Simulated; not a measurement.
A run of the program:

Contents of run.py:

```python
import json

import ase.io
import numpy as np

import dft as az

atoms = ase.io.read("POSCAR", format="vasp")

calculation = (
    az.Crystal.from_ase(atoms)
    .calculation()
    .kpoints(6, 6, 6)
    .functional("pbe")
    .pseudopotentials(kind="paw", level="accurate")
    .hubbard(projectors="all-electron-atomic", double_counting="fll")
    .hubbard("La", "f", u_eff=4.0)
    .occupations(method="tetrahedron")
    .density()
    .potential()
    .output_files(volumetric_format="npy")
    .populations()
    .electron_localization_function()
    .bader_charges()
    .forces()
    .stress()
)
outcome = calculation.run(threads=2, events_out="events.jsonl")

report = outcome.report
for line in open("events.jsonl"):
    event = json.loads(line)
    if event["event"] == "scf_iter":
        d = event["data"]
        print(f"SCF {d['iter']:3d}  HF = {d['harris_foulkes_ev']:.6f} eV  dr2 = {d['dr2_ev']:.2e} eV")
    elif event["event"] in ("relax_step", "md_step"):
        d = event["data"]
        print(f"{event['event']} {d['step']:3d}  E = {d['lagrangian_ev']:.6f} eV")
np.set_printoptions(precision=5, suppress=True, linewidth=110)
print("converged:", report["converged"], "after", report["n_iterations"], "iterations")
print(f"free energy {report['free_energy_ev']:.6f} eV, Fermi level {report['fermi_energy_ev']:.4f} eV")
for key in ("band_edges_ev", "magnetization_mub", "site_moments_mub", "site_moments_nc_mub", "forces_ev_ang",
                "stress_gpa", "kpoints_frac", "eigenvalues_ev"):
    if report.get(key) is not None:
        print(key, np.array(report[key]), sep="\n")
```

POSCAR

```
LaAs
1.0
   -0.0327570000      3.1032670000      3.0269630000
    3.1297440000      0.0123860000      2.9818200000
    3.1363120000      3.0646920000      0.0058180000
La As
1 1
Direct
    0.5000000000      0.5000000000      0.5000000000
    0.0000000000      0.0000000000      0.0000000000
```

Potentials or basis: built-in PAW accurate.

Launch:

```bash
$ python run.py
```

Hardware: 2 threads of Arm Neoverse V1, with other jobs on the host.

Problem. How long does it take, and how much memory?

Solution. Wall time 19 s on 2 threads of Arm Neoverse V1, on a shared host, peak memory 0.87 GiB. Counts: scf iterations 8, plane waves 2131, k points 112, bands 17, engine runs 1.
